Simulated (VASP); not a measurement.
The system is IrRu.

```
CELL_PARAMETERS angstrom
2.72491 0.00000 0.00000
-1.36246 2.35984 0.00000
0.00000 0.00000 4.33070
ATOMIC_POSITIONS crystal
Ir 0.01924 0.06541 0.51202
Ru 0.72743 0.32982 0.98512
```

The cell comes from a database or a generator and needn't be the stable form of this composition.

The cell isn't the ideal one: atoms moved at random, drawn with an rms of 0.15 Å.

| Property | Result |
| --- | --- |
| Program | VASP 6.6.1 |
| Task | relaxation of the atoms |
| Functional | r2SCAN |
| Potentials or basis | VASP PAW PBE potentials, release 64 (Ir, Ru_pv) |
| Cutoff | 520 eV |
| k mesh | 8 × 8 × 5 |
| Occupations | methfessel-paxton, width 0.1 eV |
| Spin | no spin polarisation |

At the start: pressure 6.9 GPa; volume 13.92 Å³/atom.

**Question.** Where does the relaxation end?

**Answer.** Over 7 steps the energy falls by 160.3 meV/atom; space group P-6m2 (No. 187, to 0.05 Å).

The path:
```csv
step,energy change (eV),largest force (eV/Å),pressure (GPa)
1,0.0000,2.4643,6.94
2,-0.2818,0.7883,1.18
3,-0.2826,0.8152,1.30
4,-0.3190,0.1716,0.37
5,-0.3199,0.1141,0.33
6,-0.3206,0.0205,0.31
7,-0.3206,0.0068,0.32
```

Final structure:
```cif
data_structure
_symmetry_space_group_name_H-M 'P 1'
_symmetry_Int_Tables_number 1
_cell_length_a 2.7249
_cell_length_b 2.7249
_cell_length_c 4.3307
_cell_angle_alpha 90.000
_cell_angle_beta 90.000
_cell_angle_gamma 120.000
_cell_volume 27.85
loop_
_atom_site_label
_atom_site_type_symbol
_atom_site_fract_x
_atom_site_fract_y
_atom_site_fract_z
_atom_site_occupancy
Ir1 Ir 0.03983 0.03098 0.49851 1
Ru1 Ru 0.70684 0.36425 0.99863 1
```

Caveat: the PAW data sets were made with another functional, which shifts forces and pressure a little.

The r2SCAN relaxation behind this (2 atoms in its input) took 7 min (wall time) on one MPI rank of Intel Xeon 6975P-C (Granite Rapids). The host was shared with other jobs, which can slow a run.
